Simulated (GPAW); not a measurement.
A run of GPAW 26.7.0:

run.py

```python
from ase.dft.bandgap import bandgap
from ase.io import read, write
from ase.units import GPa
from gpaw import GPAW, PW

atoms = read('POSCAR')

calc = GPAW(mode=PW(600),
            xc='LDA',
            kpts={'size': (5, 6, 3), 'gamma': True},
            occupations={'name': 'fermi-dirac', 'width': 0.05},
            setups={'Ti': ':d,5.0'},
            nbands=53,
            convergence={'density': 1e-05, 'energy': 1e-05},
            maxiter=150,
            txt='gpaw.txt')
atoms.calc = calc
energy = atoms.get_potential_energy()
forces = atoms.get_forces()
stress = atoms.get_stress()
calc.write('gs.gpw')
write('result.traj', atoms)
print(f'Energy: {energy:.6f} eV')
print('Forces (eV/A):')
print(forces.round(4))
print('Stress (GPa):', (stress / GPa).round(3))
print('Fermi level:', round(calc.get_fermi_level(), 4), 'eV')
print(f'Gap: {bandgap(calc)[0]:.4f} eV, direct: {bandgap(calc, direct=True)[0]:.4f} eV')
```

The input POSCAR:

```
TiS3
1.0
    4.9476000000      0.0000000000      0.0000000000
    0.0000000000      3.3787000000      0.0000000000
   -1.1595383790      0.0000000000      8.6707107643
Ti S
2 6
Direct
    0.7128000000      0.7500000000      0.8490000000
    0.2872000000      0.2500000000      0.1510000000
    0.1117000000      0.7500000000      0.3270000000
    0.8883000000      0.2500000000      0.6730000000
    0.2399000000      0.7500000000      0.9486000000
    0.7601000000      0.2500000000      0.0514000000
    0.5386000000      0.7500000000      0.3236000000
    0.4614000000      0.2500000000      0.6764000000
```

Potentials or basis: the program's PAW data sets (release 1.2.1) made for this functional, pw.

Run with:

```sh
$ OMP_NUM_THREADS=1 python run.py
```

Hardware: 1 thread of Arm Neoverse V1, on a shared host.

Q: How long does it take, and how much memory?

A: Run time: 4.9 min on 1 thread of Arm Neoverse V1, on a shared host, peak memory 0.43 GiB. Counts: scf iterations 13, plane waves 4861, bands 53, k points 46.
